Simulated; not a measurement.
The system is NiO2.

```
Ni O
1.0
     2.81006   -0.00978    0.00958
    -1.41350    2.44510   -0.00849
     0.01580   -0.00705    4.56897
Ni O
1 2
Direct
  0.00000 0.00000 0.50000
  0.33333 0.66667 0.29396
  0.66667 0.33333 0.70604
```

The cell comes from a database or a generator and needn't be the stable form of this composition.

The cell isn't the ideal one: cell strained at random at fixed volume.

- Program: an electronic-structure code
- Task: relaxation of the atoms
- Functional: r2SCAN-PBE
- Potentials or basis: all-electron LAPW, scalar-relativistic
- Basis error allowed: 0.0005 eV/atom
- k mesh: 8 × 8 × 4
- Occupations: fermi-dirac, width 0.05 eV
- Spin: collinear spin, ferromagnetic start
- Starting moments: [1.0, 0.0, 0.0] μB
- Fixed moment: 1 μB

At the start: volume 10.44 Å³/atom.

Problem. Where does the relaxation end?

Solution. Over 7 steps the energy falls by 8.3 meV/atom; space group C2/m (No. 12, to 0.05 Å).

The path:
| step | energy change (eV) | largest force (eV/Å) |
| --- | --- | --- |
| 1 | 0.0000 | 0.4914 |
| 2 | -0.0100 | 0.3241 |
| 3 | -0.0211 | 0.2208 |
| 4 | -0.0237 | 0.1097 |
| 5 | -0.0249 | 0.0291 |
| 6 | -0.0250 | 0.0194 |
| 7 | -0.0250 | 0.0018 |

Final structure:
```
Ni O
1.0
     2.81006   -0.00978    0.00958
    -1.41350    2.44510   -0.00849
     0.01580   -0.00705    4.56897
Ni O
1 2
Direct
  0.00000 0.00000 0.50000
  0.34982 0.67226 0.29913
  0.65018 0.32774 0.70087
```

Caveat: the total moment is fixed, so each spin has its own Fermi level.

Timing: the r2SCAN-PBE relaxation behind this (3 atoms in its input) needed 4.7 min on 4 threads of Arm Neoverse V1, with a peak memory of 1.4 GiB. Command: `dft run input.yaml --threads 4 --pin off --max-ram 10240MiB --backend cpu --events-out ev --progress --plain --runs-dir out`. The host was shared, and the program was a development build.
